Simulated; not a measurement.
## Ag$_{2}$Au: course of a relaxation

Computed with DFT PBE, scalar-relativistic, plane waves, PAW. Settings: 420 eV cutoff, 16×16×16 k-mesh, Gaussian smearing of 0.10 eV, no spin polarisation.

What was changed: 2 of 3 Au sites taken by Ag, cell and atoms relaxed.

Spin–orbit coupling is left out, which can shift energies with elements as heavy as these.

Command:

```bash
dft run input.yaml --threads 1 --pin off --max-ram 2560MiB --backend cpu --events-out ev --progress --plain --runs-dir out
```

Input:

```yaml
crystal:
  lattice:
    - [0.0, 2.075722395, -2.075722395]
    - [4.15144479, 0.0, 0.0]
    - [-2.075722395, -4.15144479, -2.075722395]
  atoms:
    - { symbol: Ag, position: [0.3333333333, 0.3333333333, 0.6666666667] }
    - { symbol: Ag, position: [0.6666666667, 0.6666666667, 0.3333333333] }
    - { symbol: Au, position: [0.0, 0.0, 0.0] }
basis:
  ecutwfc: 420
kpoints:
  mp_grid: { grid: [16, 16, 16] }
hamiltonian:
  xc: pbe
scf:
  occupations: { method: gaussian, width: 0.1 }
output:
  forces: true
  stress: true
  eigenvalues: true
relax:
  adjacent_minimum: "off"
  f_tol: 0.015
  max_steps: 60
  cell: { stress_tol: 0.15 }
```

F is the free energy. Steps run on the plane waves of an earlier cell, but the last one, and at times one on the way, on a freshly chosen basis, so a repeated geometry can differ a little in energy.

Steps:

| step | F − F(1) (eV) | largest force component (eV/Å) | V (Å³/atom) | P (GPa) |
| --- | --- | --- | --- | --- |
| 1 | 0.0000 | 0.005 | 17.887 | -0.32 |
| 2 | -0.0002 | 0.005 | 17.762 | 0.42 |
| 3 | -0.0004 | 0.001 | 17.827 | 0.03 |
| 4 | -0.0003 | 0.001 | 17.827 | 0.03 |

Relaxed structure:

```xyz
3
Lattice="0.0000 2.0702 -2.0702 4.1552 0.0000 0.0000 -2.0776 -4.1437 -2.0735" Properties=species:S:1:pos:R:3 pbc="T T T"
Ag    0.0000   -2.0731   -2.0731
Ag    2.0776   -0.0004   -2.0706
Au    0.0000    0.0000    0.0000
```

The structure is orthorhombic, space group Immm (No. 71). The conventional cell has a = 2.928 Å, b = 4.155 Å, c = 8.793 Å, α = 90.00°, β = 90.00°, γ = 90.00°. Around Ag (site symmetry mm2) lie 7 Ag at 2.93 Å and 5 Au at 2.93 Å. Au (site symmetry mmm) is surrounded by 2 Au at 2.93 Å and 10 Ag at 2.93 Å.

The run converged. The run took 3.4 min on 1 thread of Arm Neoverse V1 (shared host), peak memory 1 GiB.